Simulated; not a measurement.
All cells below were computed with r2SCAN (plane-wave PAW, no spin polarisation, atoms fixed as given).

Question: Which of them gave these results: no gap, pressure 14.3 GPa, largest force 1.36 eV/Å, largest positive Bader charge +0.63 e?
A.
Cs2KAgSb6 (500 eV, 4×4×4 mesh on the cell that ran, as a rule the primitive one, methfessel-paxton 0.0268 eV)
```cif
data_structure
_symmetry_space_group_name_H-M 'Fm-3m'
_symmetry_Int_Tables_number 225
_cell_length_a 10.5788
_cell_length_b 10.5788
_cell_length_c 10.5788
_cell_angle_alpha 90.000
_cell_angle_beta 90.000
_cell_angle_gamma 90.000
_cell_volume 1183.89
loop_
_atom_site_label
_atom_site_type_symbol
_atom_site_symmetry_multiplicity
_atom_site_Wyckoff_symbol
_atom_site_fract_x
_atom_site_fract_y
_atom_site_fract_z
_atom_site_occupancy
Sb1 Sb 24 e 0.23000 0.00000 0.00000 1
K1 K 4 b 0.50000 0.00000 0.00000 1
Ag1 Ag 4 a 0.00000 0.00000 0.00000 1
Cs1 Cs 8 c 0.25000 0.75000 0.75000 1
```
B.
Ca3PdI (500 eV, 7×7×7 mesh on the cell that ran, as a rule the primitive one, fermi-dirac 0.0157 eV)
```cif
data_structure
_symmetry_space_group_name_H-M 'Pm-3m'
_symmetry_Int_Tables_number 221
_cell_length_a 5.1913
_cell_length_b 5.1913
_cell_length_c 5.1913
_cell_angle_alpha 90.000
_cell_angle_beta 90.000
_cell_angle_gamma 90.000
_cell_volume 139.91
loop_
_atom_site_label
_atom_site_type_symbol
_atom_site_symmetry_multiplicity
_atom_site_Wyckoff_symbol
_atom_site_fract_x
_atom_site_fract_y
_atom_site_fract_z
_atom_site_occupancy
I1 I 1 b 0.50000 0.50000 0.50000 1
Pd1 Pd 1 a 0.00000 0.00000 0.00000 1
Ca1 Ca 3 c 0.00000 0.50000 0.50000 1
```
C.
BaTiO3 (500 eV, 5×5×6 mesh on the cell that ran, as a rule the primitive one, fermi-dirac 0.1 eV)
```cif
data_structure
_symmetry_space_group_name_H-M 'R3m:H'
_symmetry_Int_Tables_number 160
_cell_length_a 5.6648
_cell_length_b 5.6648
_cell_length_c 6.9675
_cell_angle_alpha 90.000
_cell_angle_beta 90.000
_cell_angle_gamma 120.000
_cell_volume 193.63
loop_
_atom_site_label
_atom_site_type_symbol
_atom_site_symmetry_multiplicity
_atom_site_Wyckoff_symbol
_atom_site_fract_x
_atom_site_fract_y
_atom_site_fract_z
_atom_site_occupancy
Ba1 Ba 3 a 0.00000 0.00000 0.00000 1
Ti1 Ti 3 a 0.33333 0.66667 0.15117 1
O1 O 9 b 0.49703 0.99407 0.01157 1
```

Answer: A. The others gave BaTiO3: gap 2.78 eV, 0.9 GPa; Ca3PdI: no gap, 14.8 GPa.

Origins: BaTiO3, a database entry at a rescaled volume; Ca3PdI, a known structure type with other elements, at an estimated volume; Cs2KAgSb6, a known structure type with other elements, at an estimated volume. Caveats for one or more cells: an odd or shifted mesh can miss the band edges, so this level's true gap may be smaller; many states at the Fermi level without spin polarisation, so a magnetic state may lie lower.

Timing: 3 timed runs behind this (inputs of 5 to 10 atoms) needed 59 s to 3.3 min of wall time each, on one thread of Arm Neoverse V1 (where recorded). Launch command of the longest: `dft run input.yaml --threads 1 --pin off --max-ram 2560MiB --backend cpu --events-out ev --progress --plain --runs-dir out`. Some hosts were shared, and the program was a development build.
